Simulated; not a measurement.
Crystal: Ta2C.

```xyz
3
Lattice="3.1059 0.0000 0.0000 -1.5530 2.6898 0.0000 0.0000 0.0000 4.9464" Properties=species:S:1:pos:R:3 pbc="T T T"
Ta    1.5567    0.8842    3.6829
Ta    0.0119    1.7812    1.2540
C    -0.0092   -0.0104   -0.0370
```

The cell isn't the ideal one: atoms moved at random, drawn with an rms of 0.02 Å.

- Program: an electronic-structure code
- Task: relaxation of the atoms
- Functional: PBE
- Potentials or basis: SPMS NC
- Cutoff: 1034 eV (not typed: the program's choice for these potentials)
- k mesh: 8 × 8 × 4
- Occupations: gaussian, width 0.05 eV
- Spin: no spin polarisation

At the start: volume 13.77 Å³/atom.

Question: Where does the relaxation end?

Answer: Over 4 steps the energy falls by 3.9 meV/atom; space group P-3m1 (No. 164, to 0.05 Å).

Step by step:
```csv
step,energy change (eV),largest force (eV/Å)
1,0.0000,0.6335
2,-0.0111,0.1268
3,-0.0117,0.0140
4,-0.0117,0.0004
```

Final structure:
```yaml
crystal:
  lattice:
    - [3.10590, 0.00000, 0.00000]
    - [-1.55295, 2.68979, 0.00000]
    - [0.00000, 0.00000, 4.94640]
  atoms:
    - { symbol: Ta, position: [0.66519, 0.32901, 0.74273] }
    - { symbol: Ta, position: [0.33189, 0.66237, 0.25100] }
    - { symbol: C, position: [0.99854, 0.99569, 0.99686] }
```

Caveat: the thresholds are loose for stress.

Time and hardware: the PBE relaxation behind this (3 atoms in its input) took 37 s on 2 threads of Arm Neoverse V2, with a peak memory of 0.51 GiB. The command was `dft run input.yaml --threads 2 --pin off --max-ram 5120MiB --backend cpu --events-out ev --progress --plain --runs-dir out`. The host was shared with other jobs. The program was a development build.
